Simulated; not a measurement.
# KAlH4 — ³⁹K NMR of the central transition

Cell: a computed structure from the Materials Project (it need not be an observed phase), atoms as given.

Space group Pnma (No. 62); a = 8.7681, b = 5.7201, c = 7.2713 Å.

| site | Wyckoff | site symmetry | x | y | z |
| --- | --- | --- | --- | --- | --- |
| K | 4c | .m. | 0.8235 | 0.7500 | 0.8346 |
| Al | 4c | .m. | 0.5688 | 0.2500 | 0.8206 |
| H9 | 8d | 1 | 0.9221 | 0.9794 | 0.1892 |
| H17 | 4c | .m. | 0.7159 | 0.2500 | 0.9557 |
| H21 | 4c | .m. | 0.0900 | 0.7500 | 0.4340 |

One atom of each set is listed.

Computed with an electronic-structure code: DFT, PBE, plane waves and PAW, scalar-relativistic, 420 eV cutoff, Γ-centred 3×5×4 k-points, Fermi–Dirac smearing 0.02 eV.

³⁹K has I = 3/2 and Q = 60.30 mb (Pyykkö 2018); at 11.7 T its Larmor frequency is ν₀ = 23.3 MHz. Only the quadrupole interaction is simulated: positions count from each site's isotropic chemical shift, and J coupling is left out, as are shift anisotropy and dipolar coupling, which fast spinning averages.

Simulated pattern of one K site (fast magic-angle spinning, Gaussian broadening 0.07 kHz):

offset (kHz), height and a bar:
```
   -2.453          0 
   -2.387          0 
   -2.322          4 #
   -2.257          8 ##
   -2.192          9 ###
   -2.127          9 ###
   -2.062          9 ###
   -1.997          9 ###
   -1.932         12 ####
   -1.866         23 #######
   -1.801         27 ########
   -1.736         28 #########
   -1.671         30 #########
   -1.606         32 ##########
   -1.541         34 ##########
   -1.476         37 ###########
   -1.411         41 ############
   -1.346         50 ###############
   -1.280         92 ############################
   -1.215        100 ##############################
   -1.150         78 ########################
   -1.085         72 ######################
   -1.020         70 #####################
   -0.955         70 #####################
   -0.890         74 ######################
   -0.825         87 ##########################
   -0.760         95 #############################
   -0.694         76 #######################
   -0.629         64 ###################
   -0.564         58 #################
   -0.499         53 ################
   -0.434         49 ###############
   -0.369         46 ##############
   -0.304         44 #############
   -0.239         41 ############
   -0.173         40 ############
   -0.108         35 ##########
   -0.043         12 ####
    0.022          0 
    0.087          0
```

Problem. Which |C_Q| and η does the pattern imply?

Solution. The pattern spans 2.27 kHz before broadening and its centre of gravity is at -0.977 kHz, which fixes P_Q; the places of the horns and steps fix η. That gives P_Q = 0.954 MHz, |C_Q| = 0.907 MHz and η = 0.56. The sign of C_Q can't be read from the pattern.

Run time: a run of the calculation behind this (24 atoms in its input) needed 28 s on one thread of Arm Neoverse V2. The command was `dft run input.yaml --threads 1 --pin off --max-ram 2560MiB --backend cpu --events-out ev --progress --plain --runs-dir out`. The host was shared with other jobs. The program was a development build.
